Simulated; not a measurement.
# Si3Mo5 — coordination and Mo-97 quadrupole coupling

Cell: a Materials Project structure (computed, not necessarily an observed phase), atoms as given.

```cif
data_Si3Mo5
_symmetry_space_group_name_H-M 'I4/mcm'
_symmetry_Int_Tables_number 140
_cell_length_a 9.6460
_cell_length_b 9.6460
_cell_length_c 4.8971
_cell_angle_alpha 90.000
_cell_angle_beta 90.000
_cell_angle_gamma 90.000
loop_
_atom_site_label
_atom_site_type_symbol
_atom_site_symmetry_multiplicity
_atom_site_Wyckoff_symbol
_atom_site_fract_x
_atom_site_fract_y
_atom_site_fract_z
Si1 Si 8 h 0.1672 0.3328 0.0000
Si5 Si 4 a 0.0000 0.0000 0.2500
Mo7 Mo 16 k 0.7239 0.4231 0.0000
Mo15 Mo 4 b 0.5000 0.0000 0.7500
```

One atom of each set is listed; the run and its k-mesh use a cell of 16 atoms with edges of 7.25, 7.25, 7.25 Å.

Computed with an electronic-structure code: DFT, PBE, plane waves and PAW (field gradients read without the response of the frozen cores, which leaves them typically 4 to 6 % off), scalar-relativistic, 420 eV cutoff, Γ-centred 8×8×8 k-points, Fermi–Dirac smearing 0.05 eV.

Q(Mo-97) = 255.0 mb.

(1) Rank these Mo sites by |C_Q|, smallest first.
A. Mo7: 6 Si at 2.53–2.80 Å, 9 Mo at 2.72–3.23 Å
B. Mo15: 10 Mo at 2.45–3.02 Å, 4 Si at 2.59 Å

Answers

(1) B (6.86 MHz, η = 0.00), A (25.0 MHz, η = 0.89).

An axis of threefold or higher order runs through Mo15, so V_zz lies along it and η is zero.

With no gap above 0.1 eV, as in a metal, the gradients can converge slowly in k. Without spin–orbit coupling (the program notes it for Mo) the gradients can shift by some per cent, and by up to a factor of two, as the program warns.

Cost: the run behind this (16 atoms in its input) took 44 s (wall time) on one thread of Intel Xeon 6975P-C (Granite Rapids), with a peak memory of 1.1 GiB. Launch command: `dft run input.yaml --threads 1 --pin off --max-ram 3072MiB --backend cpu --events-out ev --progress --plain --runs-dir out`. The host was shared, and the program was a development build.
